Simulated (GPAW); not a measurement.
The system is SbAs.

```xyz
2
Lattice="2.0128 1.1621 3.6123 -2.0128 1.1621 3.6123 0.0000 -2.3241 3.6123" Properties=species:S:1:pos:R:3 pbc="T T T"
Sb    0.0000    0.0000    5.4185
As    0.0000    0.0000    0.0000
```

Measurements of this composition are mostly on another form, of space group No. 160.

- Program: GPAW 26.7.0
- Task: single point
- Functional: PBE
- Potentials or basis: GPAW PAW data sets (gpaw-data 1.2.1)
- Cutoff: 600 eV
- Basis: pw
- k mesh: 8 × 8 × 8
- Occupations: fermi-dirac, width 0.05 eV
- Spin: no spin polarisation

On this cell: pressure -1.4 GPa; largest force under 0.003 eV/Å; band gap on the k mesh none (metal or under the smearing width).

The same run follows on a disturbed copy (atoms moved at random, drawn with an rms of 0.05 Å):

```
Sb As
1.0
     2.01275    1.16206    3.61233
    -2.01275    1.16206    3.61233
     0.00000   -2.32412    3.61233
Sb As
1 1
Cartesian
  -0.0176 -0.0247 5.3913
  -0.0361 -0.0090 0.0189
```

Q: What does the disturbed cell give?

A: The energy (extrapolated to zero smearing) moves by -3.6 meV/atom; pressure -1.3 GPa; largest force 0.274 eV/Å; band gap on the k mesh none (metal or under the smearing width).

Forces in eV/Å, atoms in the order of the input:
```
Sb   0.045 -0.038 -0.268
As  -0.045  0.038  0.268
```

Stress tensor (GPa, compression positive):
```
-0.07 -0.03 -0.06
-0.03 -0.10  0.05
-0.06  0.05 -3.82
```

The energy falls, though the first cell shows no forces: that form is unstable against this distortion, unless noise or another electronic state is at work.

Time and hardware: of two timed runs behind this (PBE single point; inputs of 2 atoms), the shorter took 37 s of wall time and the longer 2.7 min, on one thread of AMD EPYC 7R43 (Zen 3). The hosts were shared, so the times are rough.
